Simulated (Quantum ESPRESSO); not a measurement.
The system is NiTe2 (Melonite).

```
Te Ni
1.0
     3.86100    0.00000    0.00000
    -1.93050    3.34372    0.00000
     0.00000    0.00000    5.29700
Te Ni
2 1
Cartesian
  1.9305 1.1146 3.9727
  0.0000 2.2291 1.3242
  0.0000 0.0000 0.0000
```

* Program: Quantum ESPRESSO 7.5
* Task: single point
* Functional: PBEsol
* Potentials or basis: GBRV 1.5 PBEsol
* Cutoff: 612 eV
* Density cutoff: 4898 eV
* k mesh: 8 × 8 × 5
* Occupations: fermi-dirac, width 0.05 eV
* Spin: collinear spin, ferromagnetic start
* Starting moments: [0.0, 0.0, 1.0] μB

On this cell: pressure -2.3 GPa; largest force 0.068 eV/Å; net moment 0.00 μB per cell; band gap on the k mesh none (metal or under the smearing width).

The same run follows on a disturbed copy (atoms moved at random, drawn with an rms of 0.05 Å):

```xyz
3
Lattice="3.8610 0.0000 0.0000 -1.9305 3.3437 0.0000 0.0000 0.0000 5.2970" Properties=species:S:1:pos:R:3 pbc="T T T"
Te    1.9515    1.1317    3.9740
Te   -0.0415    2.2363    1.3394
Ni   -0.0653    0.0196   -0.0265
```

**Question.** What does the disturbed cell give?

**Answer.** The energy (extrapolated to zero smearing) moves by +7.2 meV/atom; pressure -2.3 GPa; largest force 0.564 eV/Å; net moment 0.00 μB per cell; band gap on the k mesh none (metal or under the smearing width).

Forces in eV/Å, atoms in the order of the input:
```
Te  -0.343  0.054 -0.050
Te  -0.130  0.039 -0.244
Ni   0.473 -0.093  0.293
```

Stress tensor (GPa, compression positive):
```
-2.00 -0.46  0.65
-0.46 -2.04 -0.06
 0.65 -0.06 -2.96
```

Of two timed runs behind this (PBEsol single point; inputs of 3 atoms), the shorter took 2.7 min of wall time and the longer 7.2 min, on 2 MPI ranks of Intel Xeon at 2.5 GHz (Skylake/Cascade Lake). Launch command of the longer: `OMP_NUM_THREADS=1 mpirun -n 2 pw.x -nk 2 -in pw.in > pw.out`. The hosts were shared with other jobs, which can slow a run.
